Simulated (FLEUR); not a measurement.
# AlP under changes of volume

One of the cells (20.246 Å³/atom); the others are scaled copies at fixed shape and fractional positions:

```
CELL_PARAMETERS angstrom
0.00000 2.72550 2.72550
2.72550 0.00000 2.72550
2.72550 2.72550 0.00000
ATOMIC_POSITIONS crystal
P 0.75000 0.75000 0.75000
Al 0.00000 0.00000 0.00000
```

```yaml
Program: FLEUR MaX-R8.1 (later development tree)
Functional: PBEsol
Potentials_or_basis: all-electron
Basis: FLAPW
Kmax: 4.9 1/bohr
k_mesh: 8 × 8 × 8
Occupations: fermi-dirac, width 0.05 eV
Spin: no spin polarisation
```

| volume (Å³/atom) | energy over the lowest point (meV/atom) | gap on the mesh (eV) |
| --- | --- | --- |
| 19.031 | 29.65 | 1.30 |
| 19.436 | 14.37 | 1.35 |
| 19.841 | 4.69 | 1.39 |
| 20.246 | 0.06 | 1.43 |
| 20.651 | 0.00 | 1.47 |
| 21.056 | ? | ? |
| 21.461 | 11.87 | 1.54 |

**Question.** What does the run at 21.056 Å³/atom give?

**Answer.** Energy over the lowest point 4.07 meV/atom; gap on the mesh 1.51 eV.

Worked out: A Birch-Murnaghan fit of order 3 (a polynomial in V^(-2/3)) to the other rows has its minimum at 20.45 Å³/atom with B0 = V·E''(V) = 87 GPa and B' = 4.1. It gives 4.07 meV/atom at 21.056 Å³/atom, against the run's 4.07. A straight line through the other rows of the gap, of slope 1.98 eV per unit of ln V, gives 1.51 eV, against the run's 1.51.

Energies are extrapolated to zero smearing.

A mesh can miss the band edges.

Time and hardware: 7 timed runs behind this (PBEsol equation of state; inputs of 2 atoms) needed 46 to 60 s of wall time each (median 51 s), on one thread of Intel Xeon 6975P-C (Granite Rapids). Launch command: `inpgen -f crystal.txt -profile fastHighL; fleur_MPI`. The hosts were shared with other jobs, which can slow a run.
